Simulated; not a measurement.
# LuN (Fm-3m): notebook

Aim: see how the results for LuN move with the level of theory and the settings. Levels: LDA, PBEsol. Tasks: phonons, elastic constants.

Everything below comes from runs of the program. Logs are shortened: lines on timing, memory, paths and dates and some standing lists are left out, and cuts for length are marked.

### 1 The crystal as given

The structure is cubic, space group Fm-3m (No. 225). Conventional cell: a = 4.766 Å, b = 4.766 Å, c = 4.766 Å, α = 90.00°, β = 90.00°, γ = 90.00°. Around Lu (site symmetry m-3m) lie 6 N at 2.38 Å. N (site symmetry m-3m) is surrounded by 6 Lu at 2.38 Å.

### 2 Phonons, LDA

input.yaml

```yaml
crystal:
  lattice:
    - [0.0, 2.383, 2.383]
    - [2.383, 0.0, 2.383]
    - [2.383, 2.383, 0.0]
  atoms:
    - { symbol: Lu, position: [0.0, 0.0, 0.0] }
    - { symbol: "N", position: [0.5, 0.5, 0.5] }
hamiltonian:
  xc: lda
  pseudopotentials: { kind: paw }
kpoints:
  mp_grid: { grid: [7, 7, 7] }
scf:
  occupations: { method: fermi_dirac, width: 0.05 }
phonons:
  method: dfpt
```

Potentials or basis: built-in PAW.

Command:

```bash
$ dft run input.yaml --threads 2 --pin off --max-ram 5632MiB --backend cpu --events-out ev --progress --plain --runs-dir out
```

The log of the run:

```text
Warning: RAYON_NUM_THREADS=2 ignored (pool sized by the plan → 2); use --threads N
Engine: dft, aarch64-unknown-linux-gnu
Pseudopotentials: kind: paw
Pseudopotential: Lu, paw, valence charge 25, recommended cutoff 420 eV (normal), Lu.paw
Pseudopotential: N, paw, valence charge 5, recommended cutoff 420 eV (normal), N.paw
Functional definition: SPW92
  exchange = slater_x
  correlation = pw_c
Crystal: 2 atoms, lattice volume = 27.065 Å³
Basis set: ecut = 420 eV, 531 PW (Γ), exchange–correlation on 48×48×48 points (8 copies of the dense FFT grid, shifted against one another)
Bands: 19, of which v1, the nominal top of the filled ones, is band 15 counted from 1 (14 counted from 0)
Symmetry: 48 space group operations
k-points: 40 of 343 (irreducible under 8 space group operations, time reversal used)
Non-local potential: Lu, projectors of the file, l = 0: 3, l = 1: 2, l = 2: 2, l = 3: 3
Non-local potential: N, projectors of the file, l = 0: 2, l = 1: 2, l = 2: 1
PAW form: soft (Blöchl's): semilocal exchange-correlation on the pseudo side does not see the compensation charge
PAW frozen core: Lu, regenerated for the run's functional, and the local potential with it (the file was generated under x = pbe(κ = 0.804, μ = 0.2195149727645171), c = pbe(β = 0.06672455060314922))
PAW frozen core: N, regenerated for the run's functional, and the local potential with it (the file was generated under x = pbe(κ = 0.804, μ = 0.2195149727645171), c = pbe(β = 0.06672455060314922))
PAW one-centre angular grid: Lu, 590 points (default); XC on 64 Gauss nodes
PAW one-centre angular grid: N, 110 points (default); XC on 64 Gauss nodes
Initial density: superposition of atomic densities (neutral atoms: chi_scale 0, normalization atom), corrected by the library's trained network
Initial wavefunctions: pseudopotential atomic-orbital guess
Functional: x = slater, c = lda
SCF iter   1: F=—  HF=-14870.822874 eV  |F-HF|=—  |Δ(HF+E_count)|=         —  Δρ=1.35e-2  dr2=6.07e-2  ethr=1.77e-3  ⟨swp⟩=5.0  Hψ=4332  notcnv=0
preconditioner: auto → none  [insulator: Δε(μ)=0.273 eV  Ē_g=14.311 eV  σ=0.050 eV  W_gap=0.53  n_scr=14 (ndim 8)  ℏωp=37.8 eV  f_vac=0.000  D(μ)=0.20/eV (n_scr^D=0)  ε∞_Penn≈8.0]
SCF iter   2: F=—  HF=-14870.807790 eV  |F-HF|=—  |Δ(HF+E_count)|=   1.51e-2  Δρ=2.94e-3  dr2=1.70e-3  ethr=2.02e-4  ⟨swp⟩=3.0  Hψ=1883  notcnv=0
SCF iter   3: F=—  HF=-14870.807498 eV  |F-HF|=—  |Δ(HF+E_count)|=   2.92e-4  Δρ=1.07e-3  dr2=9.71e-5  ethr=5.68e-6  ⟨swp⟩=2.5  Hψ=1552  notcnv=0
SCF iter   4: F=—  HF=-14870.807436 eV  |F-HF|=—  |Δ(HF+E_count)|=   6.21e-5  Δρ=5.07e-4  dr2=3.05e-5  ethr=3.24e-7  ⟨swp⟩=3.1  Hψ=1788  notcnv=0
SCF iter   5: F=—  HF=-14870.807422 eV  |F-HF|=—  |Δ(HF+E_count)|=   1.46e-5  Δρ=1.54e-4  dr2=3.45e-6  ethr=1.02e-7  ⟨swp⟩=2.6  Hψ=1478  notcnv=0
SCF iter   6: F=—  HF=-14870.807419 eV  |F-HF|=—  |Δ(HF+E_count)|=   2.81e-6  Δρ=2.52e-5  dr2=9.57e-8  ethr=1.15e-8  ⟨swp⟩=2.4  Hψ=1479  notcnv=0
SCF iter   7: F=—  HF=-14870.807418 eV  |F-HF|=—  |Δ(HF+E_count)|=   1.13e-6  Δρ=8.88e-6  dr2=1.18e-8  ethr=3.19e-10  ⟨swp⟩=2.4  Hψ=1392  notcnv=0
SCF iter   8: F=—  HF=-14870.807418 eV  |F-HF|=—  |Δ(HF+E_count)|=   3.51e-9  Δρ=1.75e-6  dr2=4.95e-10  ethr=3.94e-11  ⟨swp⟩=2.1  Hψ=1292  notcnv=0
SCF iter   9: F=-14870.807418 eV  HF=-14870.807418 eV  |F-HF|=3.64e-12  |Δ(HF+E_count)|=  5.82e-11  Δρ=8.94e-8  dr2=1.05e-12  ethr=1.00e-12  ⟨swp⟩=7.6  Hψ=5728  notcnv=0
SCF 1 converged in 9 iterations: F = -14870.807418 eV  dr2 = 1.05e-12
DFPT response loops at Γ: preconditioner auto → Kerker (q_TF=auto, 2.776 Å⁻¹) (partly filled bands, converged f_vac=0.000); β = 1.00, the filter's whole step (`scf.mixing.beta` (0.50) is not read by the response loops under this deck's `scf.mixing.preconditioner`; to damp them name `kerker` or `kerker_dos`, under which they read `scf.mixing.beta`, and type it under 1.00, their step now; both keys bind the ground state too); Broyden in place of MSR1
SCF converged after 9 iterations
Free energy (F): -14870.807418 eV
Harris-Foulkes:  -14870.807418 eV  (|F-HF|=3.64e-12)
Internal energy: -14870.805856 eV  (E = F + TS)
E sigma→0 (E₀):  -14870.806637 eV
Entropy (-TS):   -0.001561 eV (-0.781 meV/atom)
Fermi energy:    16.208669 eV
--- Per-component energies (eV) ---
  E_band       = 140.048653
  E_kinetic    = 551.686558
  E_local      = -6191.506447  (includes V_loc(G=0)·N_el)
  E_nonlocal   = 632.373230
  E_hartree    = 2579.231173
  E_xc         = -277.884519
  E_vxc        = -336.536306  (∫ρ·V_xc dr)
  E_paw        = -7253.529960  (= ΣΔE_a)
  E_vpaw       = 325.569133  (= ΣTr[D̂ρ^β])
  E_aug_tail   = 0.000155  (compensation charges beyond the density's cutoff)
  E_ewald      = -4913.574726
  E_core_change = 2.398679  (= ΣΔE_core)
  E_smearing   = -0.001561  (= −TS)
  E_closure    = 0.000000  (closes the sum)
  Σ components = -14870.807418   (vs F -14870.807418, Δ=0.00e0)
--- Band table (eV; the first three rows and the last of 40) ---
  k-point 0: bands = ["-38.2896", "-8.7526", "-8.7526", "-8.7526", "2.4714", "12.6254", "12.6254", "12.6254", "12.8014", "12.9794", "12.9794", "12.9794", "16.3061", "16.3061", "16.3061", "19.3502", "19.3502", "19.3502", "19.6300"]
  k-point 1: bands = ["-38.2808", "-8.9246", "-8.7665", "-8.7665", "2.8397", "12.5371", "12.6480", "12.6480", "12.8138", "12.9567", "12.9567", "12.9802", "14.9947", "15.5858", "15.5858", "19.4938", "19.9109", "19.9109", "20.9361"]
  k-point 2: bands = ["-38.2612", "-9.2856", "-8.7977", "-8.7977", "3.6997", "12.0643", "12.7290", "12.7290", "12.8439", "12.9132", "12.9132", "12.9820", "13.4385", "14.4432", "14.4432", "20.1442", "21.2795", "21.2795", "22.8329"]
  k-point 39: bands = ["-38.2289", "-9.2574", "-9.2417", "-8.9926", "3.9049", "12.4995", "12.8050", "12.8529", "12.9079", "12.9246", "12.9309", "12.9666", "13.4723", "13.9503", "14.2681", "19.7821", "21.2324", "24.4517", "24.4982"]
--- Phonons (Γ-DFPT): 2 representative perturbations + reference, on 40 of 343 k-points (Σ response iterations 7) ---
  k mesh reduced under 8 symmetry operations, with k and −k counted as one. Each operation leaves every solved perturbation unchanged. A smaller set is not used because it would not reduce the number of displacements times k-points to solve
  ASR residual: 2.567e-5 → 0.000e0 eV/Å²; symmetrization residual: 1.668e-7 eV/Å²
  ASR residual per site (eV/Å²): 1.80e-5 2.57e-5
  Γ frequencies (cm⁻¹): 0.00 0.00 0.00 167.25 167.25 167.25
  non-analytic LO–TO correction: not included (Born effective charges unavailable; polar crystals: no LO–TO splitting at Γ)
```

Run time: 4.4 s. Hardware: 2 threads of Arm Neoverse V1, shared host; peak memory 0.38 GiB.

What came out:

- Free energy: -14870.8074 eV
- Band gap on the k mesh: none (metal or under the smearing width)
- Highest phonon frequency at Γ: 167 cm⁻¹

Levels at points of the mesh, in eV from the Fermi level:
| k point | band 12 | band 13 | band 14 | band 15 | band 16 | band 17 | band 18 | band 19 |
| --- | --- | --- | --- | --- | --- | --- | --- | --- |
| (0.00, 0.00, 0.00) | -3.23 | 0.10 | 0.10 | 0.10 | 3.14 | 3.14 | 3.14 | 3.42 |

Phonon frequencies in cm⁻¹ (negative: imaginary):
```
              q point        frequencies
(0.000, 0.000, 0.000)  0 0 0 167 167 167
```

Caveat: the PAW data sets come from PBE, with cores solved anew for the run's functional, which leaves a small shift of forces and pressure. Spin-orbit coupling is left out, which matters for the levels of Lu.

### 3 Elastic constants, LDA

Edit input.yaml of step 2 so:

```diff
@@ -15,3 +15,7 @@
   occupations: { method: fermi_dirac, width: 0.05 }
-phonons:
-  method: dfpt
+output:
+  forces: true
+  stress: true
+elastic:
+  mode: relaxed_ion
+  stencil: two_point
```

Potentials or basis: built-in PAW.

Command:

```bash
$ dft run input.yaml --threads 2 --pin off --max-ram 5632MiB --backend cpu --events-out ev --progress --plain --runs-dir out
```

Run time: 5.1 s. Hardware: 2 threads of Arm Neoverse V1, shared host; peak memory 0.33 GiB.

Results (log left out):

| Property | Result |
| --- | --- |
| Free energy | -14870.8074 eV |
| Pressure | -12.1 GPa |
| Band gap on the k mesh | none (metal or under the smearing width) |
| Elastic constants C11, C12, C44 | 311, 65, 145 GPa |
| Voigt bulk modulus | 147 GPa |

Levels at points of the mesh, in eV from the Fermi level:
| k point | band 11 | band 12 | band 13 | band 14 | band 15 | band 16 | band 17 | band 18 | band 19 |
| --- | --- | --- | --- | --- | --- | --- | --- | --- | --- |
| (0.00, 0.00, 0.00) | -3.23 | -3.23 | 0.10 | 0.10 | 0.10 | 3.14 | 3.14 | 3.14 | 3.42 |

Elastic tensor in Voigt notation (GPa, in the Cartesian axes of the cell as first typed):
```
311  65  65   0   0   0
 65 311  65   0   0   0
 65  65 311   0   0   0
  0   0   0 145   0   0
  0   0   0   0 145   0
  0   0   0   0   0 145
```

Caveat: the cell is more than 3 GPa from zero pressure, which shifts response properties; elastic constants of metals need much finer meshes, so these are rough; the pressure holds a Pulay correction of +0.5 GPa for the finite cutoff; the PAW data sets come from PBE, with cores solved anew for the run's functional, which leaves a small shift of forces and pressure. Spin-orbit coupling is left out, which matters for the levels of Lu.

### 4 Phonons, PBEsol

Edit input.yaml of step 3 so:

```diff
@@ -9,3 +9,3 @@
 hamiltonian:
-  xc: lda
+  xc: pbesol
   pseudopotentials: { kind: paw }
@@ -15,7 +15,3 @@
   occupations: { method: fermi_dirac, width: 0.05 }
-output:
-  forces: true
-  stress: true
-elastic:
-  mode: relaxed_ion
-  stencil: two_point
+phonons:
+  method: dfpt
```

Potentials or basis: built-in PAW.

Command:

```bash
$ dft run input.yaml --threads 2 --pin off --max-ram 5632MiB --backend cpu --events-out ev --progress --plain --runs-dir out
```

The log of the run:

```text
Warning: RAYON_NUM_THREADS=2 ignored (pool sized by the plan → 2); use --threads N
[... 4 set-up lines as earlier in the session ...]
Functional definition: PBEsol
  exchange = pbesol_x
  correlation = pbesol_c
Crystal: 2 atoms, lattice volume = 27.065 Å³
Basis set: ecut = 420 eV, 531 PW (Γ), exchange–correlation on 48×48×48 points (8 copies of the dense FFT grid, shifted against one another)
Bands: 19, of which v1, the nominal top of the filled ones, is band 15 counted from 1 (14 counted from 0)
[... 1 set-up line as earlier in the session ...]
k-points: 40 of 343 (irreducible under 8 space group operations, time reversal used)
[... 9 set-up lines as earlier in the session ...]
Functional: x = pbesol(κ = 0.804, μ = 0.12345679012345678), c = pbesol(β = 0.046)
SCF iter   1: F=—  HF=-14993.815285 eV  |F-HF|=—  |Δ(HF+E_count)|=         —  Δρ=1.45e-2  dr2=6.41e-2  ethr=1.77e-3  ⟨swp⟩=5.0  Hψ=4324  notcnv=0
preconditioner: auto → none  [insulator: Δε(μ)=0.262 eV  Ē_g=14.302 eV  σ=0.050 eV  W_gap=0.53  n_scr=14 (ndim 8)  ℏωp=37.8 eV  f_vac=0.000  D(μ)=0.20/eV (n_scr^D=0)  ε∞_Penn≈8.0]
SCF iter   2: F=—  HF=-14993.798743 eV  |F-HF|=—  |Δ(HF+E_count)|=   1.65e-2  Δρ=2.30e-3  dr2=1.51e-3  ethr=2.14e-4  ⟨swp⟩=2.9  Hψ=1889  notcnv=0
SCF iter   3: F=—  HF=-14993.798579 eV  |F-HF|=—  |Δ(HF+E_count)|=   1.64e-4  Δρ=7.22e-4  dr2=7.69e-5  ethr=5.04e-6  ⟨swp⟩=2.0  Hψ=1240  notcnv=0
SCF iter   4: F=—  HF=-14993.798551 eV  |F-HF|=—  |Δ(HF+E_count)|=   2.75e-5  Δρ=3.67e-4  dr2=1.22e-5  ethr=2.56e-7  ⟨swp⟩=3.2  Hψ=1788  notcnv=0
SCF iter   5: F=—  HF=-14993.798550 eV  |F-HF|=—  |Δ(HF+E_count)|=   1.55e-6  Δρ=1.35e-4  dr2=2.60e-6  ethr=4.05e-8  ⟨swp⟩=2.6  Hψ=1539  notcnv=0
SCF iter   6: F=—  HF=-14993.798551 eV  |F-HF|=—  |Δ(HF+E_count)|=   6.73e-7  Δρ=3.15e-5  dr2=1.83e-7  ethr=8.66e-9  ⟨swp⟩=1.6  Hψ=1050  notcnv=0
SCF iter   7: F=—  HF=-14993.798551 eV  |F-HF|=—  |Δ(HF+E_count)|=   9.70e-9  Δρ=3.99e-6  dr2=1.08e-9  ethr=6.09e-10  ⟨swp⟩=2.1  Hψ=1330  notcnv=0
SCF iter   8: F=—  HF=-14993.798551 eV  |F-HF|=—  |Δ(HF+E_count)|=  1.87e-10  Δρ=1.03e-6  dr2=5.84e-11  ethr=3.59e-12  ⟨swp⟩=3.5  Hψ=1882  notcnv=0
SCF iter   9: F=-14993.798551 eV  HF=-14993.798551 eV  |F-HF|=0.00e0  |Δ(HF+E_count)|=  2.55e-11  Δρ=9.64e-8  dr2=2.48e-12  ethr=1.00e-12  ⟨swp⟩=9.2  Hψ=5439  notcnv=0
SCF 1 converged in 9 iterations: F = -14993.798551 eV  dr2 = 2.48e-12
DFPT response loops at Γ: preconditioner auto → Kerker (q_TF=auto, 2.776 Å⁻¹) (partly filled bands, converged f_vac=0.000); β = 1.00, the filter's whole step (`scf.mixing.beta` (0.50) is not read by the response loops under this deck's `scf.mixing.preconditioner`; to damp them name `kerker` or `kerker_dos`, under which they read `scf.mixing.beta`, and type it under 1.00, their step now; both keys bind the ground state too); Broyden in place of MSR1
SCF converged after 9 iterations
Free energy (F): -14993.798551 eV
Harris-Foulkes:  -14993.798551 eV  (|F-HF|=0.00e0)
Internal energy: -14993.796946 eV  (E = F + TS)
E sigma→0 (E₀):  -14993.797748 eV
Entropy (-TS):   -0.001604 eV (-0.802 meV/atom)
Fermi energy:    16.441304 eV
--- Per-component energies (eV) ---
  E_band       = 147.250313
  E_kinetic    = 551.836039
  E_local      = -6182.313581  (includes V_loc(G=0)·N_el)
  E_nonlocal   = 625.252408
  E_hartree    = 2578.966270
  E_xc         = -278.321536
  E_vxc        = -336.596512  (∫ρ·V_xc dr)
  E_paw        = -7376.862247  (= ΣΔE_a)
  E_vpaw       = 331.139190  (= ΣTr[D̂ρ^β])
  E_aug_tail   = 0.000159  (compensation charges beyond the density's cutoff)
  E_ewald      = -4913.574726
  E_core_change = 1.220266  (= ΣΔE_core)
  E_smearing   = -0.001604  (= −TS)
  E_closure    = -0.000000  (closes the sum)
  Σ components = -14993.798551   (vs F -14993.798551, Δ=0.00e0)
--- Band table (eV; the first three rows and the last of 40) ---
  k-point 0: bands = ["-38.0506", "-8.5138", "-8.5138", "-8.5138", "2.5297", "12.9020", "12.9020", "12.9020", "13.0870", "13.2654", "13.2654", "13.2654", "16.5231", "16.5231", "16.5231", "19.6293", "19.6293", "19.6293", "19.7692"]
  k-point 1: bands = ["-38.0418", "-8.6865", "-8.5277", "-8.5277", "2.8939", "12.8061", "12.9239", "12.9239", "13.0995", "13.2426", "13.2426", "13.2662", "15.2074", "15.8081", "15.8081", "19.7419", "20.1916", "20.1916", "21.1132"]
  k-point 2: bands = ["-38.0222", "-9.0487", "-8.5587", "-8.5587", "3.7415", "12.2902", "13.0041", "13.0041", "13.1295", "13.1987", "13.1987", "13.2679", "13.6922", "14.6696", "14.6696", "20.3747", "21.5680", "21.5680", "23.0283"]
  k-point 39: bands = ["-37.9900", "-9.0175", "-9.0030", "-8.7536", "3.9379", "12.7526", "13.0829", "13.1348", "13.1932", "13.2099", "13.2173", "13.2517", "13.7063", "14.1400", "14.4814", "20.0324", "21.4944", "24.6923", "24.8128"]
--- Phonons (Γ-DFPT): 2 representative perturbations + reference, on 40 of 343 k-points (Σ response iterations 7) ---
  k mesh reduced under 8 symmetry operations, with k and −k counted as one. Each operation leaves every solved perturbation unchanged. A smaller set is not used because it would not reduce the number of displacements times k-points to solve
  ASR residual: 7.811e-5 → 0.000e0 eV/Å²; symmetrization residual: 1.071e-6 eV/Å²
  ASR residual per site (eV/Å²): 7.81e-5 1.47e-5
  Γ frequencies (cm⁻¹): 0.00 0.00 0.00 189.60 189.60 189.60
  non-analytic LO–TO correction: not included (Born effective charges unavailable; polar crystals: no LO–TO splitting at Γ)
```

Run time: 4.6 s. Hardware: 2 threads of Arm Neoverse V1, shared host; peak memory 0.38 GiB.

What came out:

```
Free energy                   : -14993.7986 eV
Band gap on the k mesh        : none (metal or under the smearing width)
Highest phonon frequency at Γ : 190 cm⁻¹
```

Levels at points of the mesh, in eV from the Fermi level:
| k point | band 12 | band 13 | band 14 | band 15 | band 16 | band 17 | band 18 | band 19 |
| --- | --- | --- | --- | --- | --- | --- | --- | --- |
| (0.00, 0.00, 0.00) | -3.18 | 0.08 | 0.08 | 0.08 | 3.19 | 3.19 | 3.19 | 3.33 |

Phonon frequencies in cm⁻¹ (negative: imaginary):
```tsv
q point	frequencies
(0.000, 0.000, 0.000)	0 0 0 190 190 190
```

Caveat: the PAW data sets come from PBE, with cores solved anew for the run's functional, which leaves a small shift of forces and pressure. Spin-orbit coupling is left out, which matters for the levels of Lu.

### 5 Elastic constants, PBEsol

Edit input.yaml of step 4 so:

```diff
@@ -15,3 +15,7 @@
   occupations: { method: fermi_dirac, width: 0.05 }
-phonons:
-  method: dfpt
+output:
+  forces: true
+  stress: true
+elastic:
+  mode: relaxed_ion
+  stencil: two_point
```

Command:

```bash
$ dft run input.yaml --threads 2 --pin off --max-ram 5632MiB --backend cpu --events-out ev --progress --plain --runs-dir out
```

Wall time 5.4 s (2 threads of Arm Neoverse V1, shared host); peak memory 0.33 GiB.

It converged, with:

| Item | Value |
| --- | --- |
| Free energy | -14993.7986 eV |
| Pressure | -6.9 GPa |
| Band gap on the k mesh | none (metal or under the smearing width) |
| Elastic constants C11, C12, C44 | 327, 68, 144 GPa |
| Voigt bulk modulus | 154 GPa |

Levels at points of the mesh, in eV from the Fermi level:
| k point | band 13 | band 14 | band 15 | band 16 | band 17 | band 18 |
| --- | --- | --- | --- | --- | --- | --- |
| (0.00, 0.00, 0.00) | 0.08 | 0.08 | 0.08 | 3.19 | 3.19 | 3.19 |

Elastic tensor in Voigt notation (GPa, in the Cartesian axes of the cell as first typed):
```
327  68  68   0   0   0
 68 327  68   0   0   0
 68  68 327   0   0   0
  0   0   0 144   0   0
  0   0   0   0 144   0
  0   0   0   0   0 144
```

Caveat: the cell is more than 3 GPa from zero pressure, which shifts response properties; elastic constants of metals need much finer meshes, so these are rough; the pressure holds a Pulay correction of +0.4 GPa for the finite cutoff; the PAW data sets come from PBE, with cores solved anew for the run's functional, which leaves a small shift of forces and pressure.

### 6 Overview

```tsv
task	level	atoms under strain	gap on the mesh (eV)	pressure (GPa)
phonons	LDA	-	none	-
elastic constants	LDA	relaxed	none	-12.1
phonons	PBEsol	-	none	-
elastic constants	PBEsol	relaxed	none	-6.9
```

Alike in all rows: potentials or basis built-in PAW; no spin polarisation; cell as given; k mesh 7 × 7 × 7; cutoff (eV) 420; smearing fermi-dirac 0.05 eV.

Every run on the cell as given and a fine mesh finds a metal.

Caveats: the PAW data sets come from PBE, with cores solved anew for the run's functional, which leaves a small shift of forces and pressure; the cell is more than 3 GPa from zero pressure, which shifts response properties (some runs); elastic constants of metals need much finer meshes, so these are rough (some runs).

Total energies depend on the potentials used, so only differences within one code and one set of settings carry meaning.
